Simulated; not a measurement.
A sound run on EuSe (Pm-3m), U = 4 eV on Eu f (DFT, PBEsol+U, all-electron LAPW, scalar-relativistic):

```yaml
crystal:
  lattice:
    - [3.776022, 0.0, 0.0]
    - [0.0, 3.776022, 0.0]
    - [0.0, 0.0, 3.776022]
  atoms:
    - { symbol: Eu, position: [0.0, 0.0, 0.0], spin: 7.0 }
    - { symbol: Se, position: [0.5, 0.5, 0.5] }
magnetization:
  spin_polarized: true
kpoints:
  mp_grid: { grid: [9, 9, 9] }
scf:
  occupations: { method: fermi_dirac, width: 0.08 }
hamiltonian:
  xc: pbesol
  pseudopotentials: { kind: all_electron, lapw: { basis_error: 0.0005 } }
  hubbard: { sites: [{ species: Eu, l: f, u_eff: 4 }] }
output:
  forces: true
  stress: true
  eigenvalues: true
  hubbard: { sites: [{ species: Eu, l: f }] }
  populations: true
  dos: { projected: true, de: 0.1, e_range: [-10, 8] }
```

It converged in 12 iterations. Site moments (μB): Eu1 7.03, Se2 -0.07. Cell moment 7.00 μB. Pressure -2.70 GPa.

The input is then changed, output keys apart:

```diff
-  hubbard: { sites: [{ species: Eu, l: f, u_eff: 4 }] }
+  hubbard: { sites: [{ species: Eu, l: f, u_eff: 3.0 }], double_counting: amf }
```

Problem. What does the program do with it?

Solution. The calculation finished and met its thresholds. Free energy -361053.6408 eV against -361053.4628 eV (not comparable, since the functional, the files or the filling changed), cell moment 7.00 μB, pressure -4.53 GPa.
```
Eu: projections on atomic orbitals take those of the free atom 1s2 2s2 2p6 3s2 3p6 3d10 4s2 4p6 4d10 4f7 5s2 5p6 5d0 6s2, of charge +0.00 (hamiltonian.pseudopotentials.projection_atoms)
Se: projections on atomic orbitals take those of the free atom 1s2 2s2 2p6 3s2 3p6 3d10 4s2 4p4, of charge +0.00 (hamiltonian.pseudopotentials.projection_atoms)
LAPW: plane waves up to 7.387 Å⁻¹, error target 5.0e-4 eV per atom; small_component_spin mean_spin; Se in spheres of 1.435 Å, 24 of its electrons in bands, Dirac shells []; Eu in spheres of 1.835 Å, 27 of its electrons in bands, Dirac shells [] (how accurate: hamiltonian.pseudopotentials.lapw.basis_error, Limitations)
Engine: dft
Pseudopotentials: kind: all_electron
Pseudopotential: Eu, LAPW, valence charge 27, lapw/all_electron/scalar/gaussian/Eu, Koelling and Harmon's equation, gaussian nucleus
Pseudopotential: Se, LAPW, valence charge 24, lapw/all_electron/scalar/gaussian/Se, Koelling and Harmon's equation, gaussian nucleus
Functional definition: PBEsol
  exchange = pbesol_x
  correlation = pbesol_c
Crystal: 2 atoms, lattice volume = 53.840 Å³
Basis set: ecut = 207.8980225571287 eV, 365 PW (Γ), exchange–correlation at level 2
Bands: 35, of which v1, the nominal top of the filled ones, is band 26 counted from 1 (25 counted from 0)
Symmetry: 48 space group operations
Space group: Pm-3m (ITA 221), of the structure as read, at distance tolerance 3.8e-5 Å
[...]
        0.000000      -4.525125       0.000000
        0.000000       0.000000      -4.525125
  P = ⅓ Tr σ = -4.5251 GPa (-45.251 kbar)
--- Band table (eV; the first three rows and the last of 70) ---
  k-point 0 ↑: bands = ["-194.1525", "-133.8158", "-133.8158", "-133.8158", "-119.1489", "-119.1489", "-119.1425", "-119.1425", "-119.1425", "-34.2478", "-34.2478", "-34.2478", "-34.2456", "-34.2456", "-28.1959", "-6.8971", "-6.8971", "-6.8971", "-0.1383", "11.5363", "11.5363", "11.5363", "12.8004", "12.8004", "12.8136", "12.8136", "12.8136", "13.0941", "13.2292", "13.2292", "13.2292", "13.9585",  …
  k-point 1 ↑: bands = ["-194.1525", "-133.8158", "-133.8158", "-133.8158", "-119.1489", "-119.1489", "-119.1425", "-119.1425", "-119.1425", "-34.2478", "-34.2478", "-34.2478", "-34.2456", "-34.2455", "-28.1938", "-6.9470", "-6.8928", "-6.8928", "-0.0564", "10.7247", "11.5053", "11.5053", "12.7415", "12.8178", "12.8178", "12.8391", "12.9480", "13.0898", "13.1906", "13.1906", "13.5427", "14.7611",  …
  k-point 2 ↑: bands = ["-194.1525", "-133.8158", "-133.8158", "-133.8158", "-119.1489", "-119.1489", "-119.1425", "-119.1425", "-119.1425", "-34.2479", "-34.2479", "-34.2478", "-34.2455", "-34.2453", "-28.1885", "-7.0698", "-6.8816", "-6.8816", "0.1575", "9.4984", "11.4205", "11.4205", "12.7148", "12.8276", "12.8276", "12.8459", "13.0791", "13.1046", "13.1046", "13.1832", "14.3923", "16.0837", "1 …
  k-point 34 ↓: bands = ["-194.1601", "-133.8247", "-133.8247", "-133.8247", "-113.7492", "-113.7492", "-113.7492", "-113.7367", "-113.7367", "-34.2610", "-34.2610", "-34.2610", "-34.2577", "-34.2577", "-25.0736", "-4.8873", "-4.8829", "-4.8829", "0.9908", "8.9789", "8.9789", "9.0887", "17.0030", "17.1851", "17.1851", "17.5873", "17.6944", "17.6977", "17.6977", "17.9067", "18.1126", "18.1126", "20 …
Occupation matrices written to <dir>
--- Löwdin populations: 2 sites ---
  site symbol       q [e]    m [muB]
     0     Eu     62.7268     7.0887
     1     Se     34.2314    -0.0998
  spilling = 0.000431 (of n_electrons = 97.000000)
```

Of two timed runs behind this (inputs of 2 atoms), the shorter took 44 s of wall time and the longer 54 s, on one thread of Arm Neoverse V1. Launch command: `dft run input.yaml --threads 1 --pin off --max-ram 3072MiB --backend cpu --events-out ev --progress --plain --runs-dir out`. The hosts were shared with other jobs. The program was a development build.
